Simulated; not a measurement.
SnS under changes of volume

One of the cells (24.863 Å³/atom); the others are scaled copies at fixed shape and fractional positions:

```
Sn S
1.0
     2.07400   -5.74000    0.00000
     2.07400    5.74000    0.00000
     0.00000    0.00000    4.17700
Sn S
2 2
Direct
  0.12000 0.88000 0.75000
  0.88000 0.12000 0.25000
  0.34900 0.65100 0.75000
  0.65100 0.34900 0.25000
```

Measurements of this composition are mostly on another form, of space group No. 62.

- Program: an electronic-structure code
- Functional: LDA
- Potentials or basis: built-in PAW
- Cutoff: 420 eV (not typed: the program's choice for these potentials)
- k mesh: 7 × 7 × 7
- Occupations: fermi-dirac, width 0.05 eV
- Spin: no spin polarisation

| volume (Å³/atom) | energy over the lowest point (meV/atom) | pressure (GPa) | gap on the mesh (eV) | largest force (eV/Å) |
| --- | --- | --- | --- | --- |
| 23.371 | 0.00 | -2.6 | 0.59 | 0.240 |
| 23.869 | 9.95 | -3.8 | 0.67 | 0.357 |
| 24.366 | ? | ? | ? | ? |
| 24.863 | 39.74 | -5.7 | 0.81 | 0.568 |
| 25.360 | 58.85 | -6.6 | 0.87 | 0.663 |
| 25.858 | 80.37 | -7.3 | 0.93 | 0.752 |
| 26.355 | 104.00 | -7.9 | 0.97 | 0.834 |

Question: What does the run at 24.366 Å³/atom give?

Answer: Energy over the lowest point 23.32 meV/atom; pressure -4.8 GPa; gap on the mesh 0.74 eV; largest force 0.466 eV/Å.

Worked out: A Birch-Murnaghan fit of order 3 (a polynomial in V^(-2/3)) to the other rows has no minimum within the range. It gives 23.33 meV/atom at 24.366 Å³/atom, against the run's 23.32, and -dE/dV = -4.8 GPa, against -4.8. A parabola through the other rows of the gap, of slope 3.44 eV per unit of ln V there, gives 0.74 eV, against the run's 0.74.

Energies are extrapolated to zero smearing.

Caveats: odd divisions of the mesh miss points on the zone boundary, where band edges often lie, so the gap on the mesh can be too wide; spin-orbit coupling is left out, which moves the levels of the heavy elements; the cell was measured hot, at 905 K; the PAW data sets come from PBE, with cores solved anew for the run's functional, which leaves a small shift of forces and pressure.

A mesh can miss the band edges.

Time and hardware: 7 timed runs behind this (LDA single point; inputs of 4 atoms) needed 4.6 to 7.4 s of wall time each (median 4.9 s), on one thread of Intel Xeon at 2.3 GHz. Launch command: `dft run input.yaml --threads 1 --pin off --max-ram 3584MiB --backend cpu --events-out ev --progress --plain --runs-dir out`. The hosts were shared, so the times are rough. The program was a development build.
